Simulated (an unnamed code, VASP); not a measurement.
MgSb: VASP beside the unnamed code

Contents of INCAR:

```
PREC = Accurate
ENCUT = 520
EDIFF = 1E-7
ISMEAR = -1
SIGMA = 0.05
LREAL = False
LASPH = True
NELM = 100
ALGO = Normal
ISIF = 2
LWAVE = False
LCHARG = False
GGA = PE
NBANDS = 10
```

Contents of KPOINTS:

```
Automatic mesh
0
Gamma
  8 8 6
```

File POSCAR:

```
MgSb
1.0
    3.6209137698      0.0000000000      0.0000000000
   -1.8104568849      3.1358033096      0.0000000000
    0.0000000000      0.0000000000      4.2494954781
Sb Mg
1 1
Direct
    0.6666666667      0.3333333333      0.5000000000
    0.0000000000      0.0000000000      0.0000000000
```

input.yaml

```yaml
crystal:
  lattice:
    - [3.6209137698, 0.0, 0.0]
    - [-1.8104568849, 3.1358033096, 0.0]
    - [0.0, 0.0, 4.2494954781]
  atoms:
    - { symbol: Sb, position: [0.6666666667, 0.3333333333, 0.5] }
    - { symbol: Mg, position: [0.0, 0.0, 0.0] }
hamiltonian:
  xc: pbe
  pseudopotentials: { kind: paw }
kpoints:
  mp_grid: { grid: [8, 8, 6] }
scf:
  occupations: { method: fermi_dirac, width: 0.05 }
output:
  forces: true
  stress: true
  eigenvalues: true
```

Change from the starting cell: volume scaled by 0.94.

Alike in both runs: task single point; functional PBE; k mesh 8 × 8 × 6; occupations fermi-dirac, width 0.05 eV; no spin polarisation.

```csv
,VASP,unnamed code
version,VASP 6.6.1,unnamed code
potentials or method,"VASP PAW PBE potentials, release 64 (Sb, Mg)",unnamed-code PAW
plane-wave cutoff (eV),520,420
valence electrons in the cell,7,25
```

```tsv
	VASP	unnamed code	unnamed code less VASP
gap on the k mesh at the Fermi level (eV)	none	none	-
pressure (GPa)	3.0	3.0	0.00
largest component of the traceless stress (GPa)	0.60	0.58	-0.019
```

A gap of «none» marks a metal or a gap that the smearing closes. The functional is the same, so the differences come from potentials, cutoffs and numerics. The two sets of potentials don't hold the same shells in valence.

Spin-orbit coupling is left out, which matters for the levels of Sb.

Cost of the runs:

- unnamed code: 1.6 s of wall time on 2 threads of an Arm Neoverse V1, started by `dft run input.yaml --threads 2 --pin off --max-ram 5120MiB --backend cpu --events-out ev --progress --plain --runs-dir out`.

Each time is that of a single run on a host shared with other jobs, which can slow it. A run may also have computed things that aren't shown. The unnamed code was a development build. These times show the scale of the cost.
